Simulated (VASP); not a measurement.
# GaP: relaxation on RPA forces

GaP, P1 (no. 1), 2 atoms in the cell. PBE, RPA forces; PAW potentials Ga_d_GW, P_GW (PBE set).

## Input

INCAR.step1:
```
  ISMEAR = 0
  SIGMA = 0.05
  EDIFF = 1E-8
  PREC = Accurate
  LASPH = True
  LREAL = False
  LCHARG = False
  ENCUT = 450
  GGA = PE
  LWAVE = True
  ALGO = Normal
  ISYM = 0
```

INCAR.step2:
```
  ISMEAR = 0
  SIGMA = 0.05
  EDIFF = 1E-8
  PREC = Accurate
  LASPH = True
  LREAL = False
  LCHARG = False
  ENCUT = 450
  GGA = PE
  ALGO = RPAR
  LRPAFORCE = True
  LFOCKSTD = True
  NOMEGA = 8
  ISIF = 0
  PRECFOCK = Normal
  LWAVE = False
  MAXMEM = 3500
  ISYM = 0
  IBRION = 2
  NSW = 8
  EDIFFG = -0.02
  POTIM = 0.3
```

KPOINTS:
```
k-points
0
Gamma
  2 2 2
```

POSCAR:
```
GaP
1.0
    0.0000000000      2.7252500000      2.7252500000
    2.7252500000      0.0000000000      2.7252500000
    2.7252500000      2.7252500000      0.0000000000
Ga P
1 1
Direct
    0.0157400000      0.0045280000      0.0066030000
    0.7279940000      0.7735060000      0.7539700000
```

Commands (each step's output is kept before the next begins):
```
cat potpaw_PBE.64/Ga_d_GW/POTCAR potpaw_PBE.64/P_GW/POTCAR > POTCAR
cp INCAR.step1 INCAR
mpirun -np 4 vasp_std > vasp.out
cp INCAR.step2 INCAR
mpirun -np 4 vasp_std > vasp.out
```

## Result

Largest RPA force by step (eV/Å):

| Step | Force |
|---|---|
| 1 | 1.714 |
| 2 | 0.289 |
| 3 | 0.25 |
| 4 | 0.183 |
| 5 | 0.184 |
| 6 | 0.008 |

VASP 6.6.1 took 2122 s on 4 cores (Intel Xeon Platinum 8375C @ 2.90GHz (Ice Lake)), a shared host.
